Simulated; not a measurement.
**Ti2Ag: elastic constants with PBEsol**

The system is Ti2Ag.

```
Ag Ti
1.0
    -1.47266    1.47266    5.91196
     1.47266   -1.47266    5.91196
     1.47266    1.47266   -5.91196
Ag Ti
1 2
Direct
  0.00000 0.00000 0.00000
  0.67151 0.67151 0.00000
  0.32849 0.32849 0.00000
```

The cell comes from a database or a generator and needn't be the stable form of this composition.

```
Program             : unnamed code
Task                : elastic constants
Functional          : PBEsol
Potentials or basis : built-in PAW
Cutoff              : 420 eV (not typed: the program's choice for these potentials)
k mesh              : 12 × 12 × 12
Occupations         : fermi-dirac, width 0.05 eV
Spin                : no spin polarisation
Atoms under strain  : clamped
```

* Pressure: -3.4 GPa
* Largest force: 0.031 eV/Å
* Band gap on the k mesh: none (metal or under the smearing width)
* Voigt bulk modulus: 112 GPa

Forces in eV/Å, atoms in the order of the input:
```
Ag   0.000  0.000  0.000
Ti   0.000  0.000  0.031
Ti   0.000  0.000 -0.031
```

Stress tensor (GPa, compression positive):
```
-3.62  0.00  0.00
 0.00 -3.62  0.00
 0.00  0.00 -3.04
```

Levels at points of the mesh, in eV from the Fermi level:
```tsv
k point	band 17	band 18	band 19	band 20	band 21	band 22	band 23	band 24	band 25	band 26
(0.00, 0.00, 0.00)	-4.56	-4.03	-3.17	-1.60	-1.51	0.32	0.75	1.18	1.18	2.21
(0.00, 0.00, -0.50)	-3.40	-2.16	-1.52	-1.49	-0.86	-0.17	1.81	2.30	2.34	2.44
(0.00, -0.50, 0.00)	-4.46	-2.78	-1.74	-1.09	-0.96	-0.03	0.45	0.47	0.74	0.93
(-0.50, -0.50, -0.50)	-4.56	-4.56	-4.03	-1.45	-1.18	0.16	0.93	0.93	1.78	2.18
```

Elastic tensor in Voigt notation (GPa, ions clamped, in the Cartesian axes of the cell as first typed):
```
191  36 103   0   0   0
 36 191 103   0   0   0
103 103 144   0   0   0
  0   0   0  78   0   0
  0   0   0   0  78   0
  0   0   0   0   0  29
```

It took 120 s on 2 threads of Intel(R) Xeon(R) Platinum 8259CL CPU @ 2.50GHz (Skylake/Cascade Lake), on a shared host, peak memory 0.91 GiB.

Caveat: the cell is more than 3 GPa from zero pressure, which shifts response properties; elastic constants of metals need much finer meshes, so these are rough; the PAW data sets come from PBE, with cores solved anew for the run's functional, which leaves a small shift of forces and pressure.
